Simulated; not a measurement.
**Relaxing BiS2**

All numbers below come from DFT PBE, scalar-relativistic, plane waves, PAW.

The start is a database structure of BiS2, space group C2/m (No. 12).

Input of the last, converged step (default PAW datasets):

```yaml
crystal:
  lattice:
    - [7.9355029432, -2.0220538047, 0.0]
    - [7.9355029432, 2.0220538047, 0.0]
    - [-7.032557463, 0.0, 9.2936995377]
  atoms:
    - { symbol: Bi, position: [0.70023098, 0.70023098, 0.598865] }
    - { symbol: Bi, position: [0.60860479, 0.60860479, 0.89381618] }
    - { symbol: Bi, position: [0.39139521, 0.39139521, 0.10618382] }
    - { symbol: Bi, position: [0.29976903, 0.29976903, 0.401135] }
    - { symbol: S, position: [0.65795539, 0.65795539, 0.3445309] }
    - { symbol: S, position: [0.21116786, 0.21116786, 0.8498508] }
    - { symbol: S, position: [0.07768705, 0.07768705, 0.03838744] }
    - { symbol: S, position: [0.78883214, 0.78883214, 0.1501492] }
    - { symbol: S, position: [0.96435807, 0.96435807, 0.55068574] }
    - { symbol: S, position: [0.92231295, 0.92231295, 0.96161256] }
    - { symbol: S, position: [0.34204461, 0.34204461, 0.6554691] }
    - { symbol: S, position: [0.03564193, 0.03564193, 0.44931426] }
basis:
  ecutwfc: 420
kpoints:
  mp_grid: { grid: [8, 8, 4] }
hamiltonian:
  xc: pbe
scf:
  occupations: { method: gaussian, width: 0.02 }
output:
  forces: true
  stress: true
  eigenvalues: true
  write_density: true
  write_potential: true
  elf: true
  volumetric_format: npy
relax:
  adjacent_minimum: "off"
  f_tol: 0.01
  max_steps: 80
  cell: { stress_tol: 0.05 }
```

Launched as:

```bash
dft run input.yaml --threads 4 --pin off --max-ram 10240MiB --backend cpu --events-out ev --progress --plain --runs-dir out
```

It took 2.8 min on 4 threads of Intel(R) Xeon(R) 6975P-C (Granite Rapids), on a shared host, peak memory 1.6 GiB.

End of the output:

```
SCF converged after 6 iterations
Free energy (F): -56805.977035 eV
Harris-Foulkes:  -56805.977035 eV  (|F-HF|=2.84e-10)
Internal energy: -56805.977035 eV  (E = F + TS)
E sigma→0 (E₀):  -56805.977035 eV
Fermi energy:    7.703860 eV
--- Per-component energies (eV) ---
  E_band       = -540.326763
  E_kinetic    = 2049.721258
  E_local      = -7748.773149  (includes V_loc(G=0)·N_el)
  E_nonlocal   = 2478.897908
  E_hartree    = 2568.702348
  E_xc         = -1380.241335
  E_vxc        = -1273.038094  (∫ρ·V_xc dr)
  E_paw        = -47454.119051  (= ΣΔE_a)
  E_vpaw       = -1184.537665  (= ΣTr[D̂ρ^β])
  E_aug_tail   = -0.001729  (compensation charges beyond the density's cutoff)
  E_ewald      = -7320.163285
  E_smearing   =  0.000000  (= −TS)
  E_closure    =  0.000000  (closes the sum)
  Σ components = -56805.977035   (vs F -56805.977035, Δ=0.00e0)
--- Forces (eV/Å), atoms counted from 1 ---
  atom   1  Bi    -0.00154132     0.00000000    -0.00191192
  atom   2  Bi    -0.00129648     0.00000000     0.00742472
  atom   3  Bi     0.00129648     0.00000000    -0.00742472
  atom   4  Bi     0.00154132     0.00000000     0.00191192
  atom   5  S     -0.00157268     0.00000000     0.00145317
  atom   6  S      0.00333220     0.00000000     0.00648264
  atom   7  S      0.00179124     0.00000000    -0.00396865
  atom   8  S     -0.00333220     0.00000000    -0.00648264
  atom   9  S      0.00385406     0.00000000    -0.00713927
  atom  10  S     -0.00179124     0.00000000     0.00396865
  atom  11  S      0.00157268     0.00000000    -0.00145317
  atom  12  S     -0.00385406     0.00000000     0.00713927
  max |Σ_I F_I| component: 8.67e-19 eV/Å
--- Stress (GPa, compression-positive) ---
        0.012555       0.000000      -0.012378
        0.000000      -0.011741       0.000000
       -0.012378       0.000000      -0.022523
  P = ⅓ Tr σ = -0.0072 GPa (-0.072 kbar)
--- Relaxed structure (7 steps of the walk, 6 accepted, 1 SCFs on fresh bases) ---
  F+E_penalty+E_count = -56805.97703452 eV   max|allowed force component| = 7.425e-3 eV/Å   (the final SCF, on the basis selected at the relaxed cell)
  cell:  # Å, volume = 307.9490 Å³
    - [7.968192, -2.042510, -0.046706]
    - [7.968192, 2.042510, -0.046706]
    - [-7.116226, 0.000000, 9.502443]
  atoms:
    - { symbol: Bi, position: [0.699930, 0.699930, 0.596599] }
    - { symbol: Bi, position: [0.610208, 0.610208, 0.898813] }
    - { symbol: Bi, position: [0.389792, 0.389792, 0.101187] }
    - { symbol: Bi, position: [0.300070, 0.300070, 0.403401] }
    - { symbol: S, position: [0.657412, 0.657412, 0.345843] }
    - { symbol: S, position: [0.208614, 0.208614, 0.848777] }
    - { symbol: S, position: [0.078946, 0.078946, 0.040768] }
    - { symbol: S, position: [0.791386, 0.791386, 0.151223] }
    - { symbol: S, position: [0.963827, 0.963827, 0.549726] }
    - { symbol: S, position: [0.921054, 0.921054, 0.959232] }
    - { symbol: S, position: [0.342588, 0.342588, 0.654157] }
    - { symbol: S, position: [0.036173, 0.036173, 0.450274] }
```

Absolute energies hang on the potentials; compare differences alone.

The result has space group C2/m (No. 12). Around Bi on Wyckoff site i (2 atoms of the primitive cell) lie 1 S at 2.62 Å and 4 S at 2.82–2.92 Å; around Bi on Wyckoff site i (2 atoms of the primitive cell) lie 1 S at 2.62 Å and 4 S at 2.85–2.88 Å; S on Wyckoff site i (2 atoms of the primitive cell) is coordinated by 1 Bi at 2.62 Å and 2 Bi at 2.82 Å; around S on Wyckoff site i (2 atoms of the primitive cell) lie 1 Bi at 2.62 Å and 2 Bi at 2.85 Å.

Against the elements it lies at -0.275 eV/atom. Formation energies are uncorrected and refer to the elements' standard structures at the same level.

Spin–orbit coupling is left out.

A structure relaxed within its symmetry needn't be a true minimum.